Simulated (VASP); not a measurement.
Set up this calculation in VASP 6.6.1, as the native input.

```yaml
Task: single point
Functional: PBE
Potentials_or_basis: VASP PAW PBE potentials, release 64 (Hf_pv, B)
Cutoff: 520 eV
k_mesh: 8 × 8 × 8
Occupations: fermi-dirac, width 0.05 eV
Spin: no spin polarisation
Dipole_correction: no
Further_INCAR_settings: ALGO = Normal; EDIFF = 1e-06; NBANDS = 35
```

The structure of HfB12 lies in POSCAR:

```
HfB12
1.0
    0.0000000000      3.6850755331      3.6850755331
    3.6850755331      0.0000000000      3.6850755331
    3.6850755331      3.6850755331      0.0000000000
Hf B
1 12
Direct
    0.0000000000      0.0000000000      0.0000000000
    0.5000000000      0.8394694820      0.5000000000
    0.8394694820      0.5000000000      0.5000000000
    0.5000000000      0.8394694820      0.1605305180
    0.1605305180      0.5000000000      0.8394694820
    0.8394694820      0.5000000000      0.1605305180
    0.5000000000      0.5000000000      0.8394694820
    0.1605305180      0.8394694820      0.5000000000
    0.5000000000      0.1605305180      0.8394694820
    0.5000000000      0.5000000000      0.1605305180
    0.8394694820      0.1605305180      0.5000000000
    0.1605305180      0.5000000000      0.5000000000
    0.5000000000      0.1605305180      0.5000000000
```

The cell comes from a database or a generator and needn't be the stable form of this composition.

The cell isn't the ideal one: ions relaxed at fixed cell.

These files were run (other wordings do the same):

INCAR

```
SYSTEM = HfB12
  PREC = Accurate
  ENCUT = 520
  EDIFF = 1E-6
  ISMEAR = -1
  SIGMA = 0.05
  LREAL = .FALSE.
  LASPH = .TRUE.
  NELM = 100
  ALGO = Normal
  ISIF = 2
  LWAVE = .FALSE.
  LCHARG = .FALSE.
  GGA = PE
  NBANDS = 35
```

KPOINTS

```
Automatic mesh
0
G
  8 8 8
  0 0 0
```

Potentials or basis: VASP PAW PBE potentials, release 64 (Hf_pv, B).

Launch:

```console
$ cat potpaw_PBE.64/Hf_pv/POTCAR potpaw_PBE.64/B/POTCAR > POTCAR
$ mpirun -np 1 vasp_std > vasp.out
```

It gave:

| Quantity | Value |
| --- | --- |
| Pressure | 1.1 GPa |
| Largest force | 0.016 eV/Å |
| Band gap on the k mesh | none (metal or under the smearing width) |

Run time: 3.3 min on 1 thread of Intel(R) Xeon(R) Platinum 8375C CPU @ 2.90GHz (Ice Lake), on a shared host, peak memory 0.27 GiB.
